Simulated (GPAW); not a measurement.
SnSe:

```xyz
2
Lattice="0.0000 3.0100 3.0100 3.0100 0.0000 3.0100 3.0100 3.0100 0.0000" Properties=species:S:1:pos:R:3 pbc="T T T"
Sn    0.0000    0.0000    0.0000
Se    3.0100    3.0100    3.0100
```

Measurements of this composition are mostly on another form, of space group No. 62.

```yaml
Program: GPAW 26.7.0
Task: relaxation of cell and atoms
Functional: PBEsol
Dispersion: D4
Potentials_or_basis: PAW data sets generated in the run's folder for this functional
Cutoff: 600 eV
Basis: pw
k_mesh: 8 × 8 × 8
Occupations: fermi-dirac, width 0.05 eV
Spin: no spin polarisation
```

At the start: pressure -3.3 GPa; volume 27.27 Å³/atom.

Question: How do energy, volume and symmetry change on relaxing?

Answer: Over 11 steps the energy falls by 18.7 meV/atom and the volume is 25.52 Å³/atom (-6.4 %); space group Fm-3m (No. 225, to 0.05 Å).

The path:
```tsv
step	energy change (eV)	largest force (eV/Å)	pressure (GPa)	volume (Å³)
1	0.0000	0.0000	-3.29	54.54
2	-0.0089	0.0000	-2.94	54.09
3	-0.0225	0.0000	-2.20	53.24
4	-0.0340	0.0000	-1.10	52.11
5	-0.0371	0.0000	0.29	50.88
6	-0.0371	0.0000	0.28	50.89
7	-0.0371	0.0000	0.26	50.91
8	-0.0372	0.0000	0.23	50.93
9	-0.0372	0.0000	0.19	50.96
10	-0.0373	0.0000	0.15	51.00
11	-0.0373	0.0000	0.10	51.04
```

Final structure:
```xyz
2
Lattice="0.0000 2.9442 2.9442 2.9442 0.0000 2.9442 2.9442 2.9442 0.0000" Properties=species:S:1:pos:R:3 pbc="T T T"
Sn    0.0000    0.0000    0.0000
Se    2.9442    2.9442    2.9442
```

Caveat: the real-space grid changes only in steps as the cell moves.

The PBEsol+D4 cell relaxation behind this (2 atoms in its input) needed 5.4 min of wall time on one thread of Arm Neoverse V1. The host was shared with other jobs, which can slow a run.
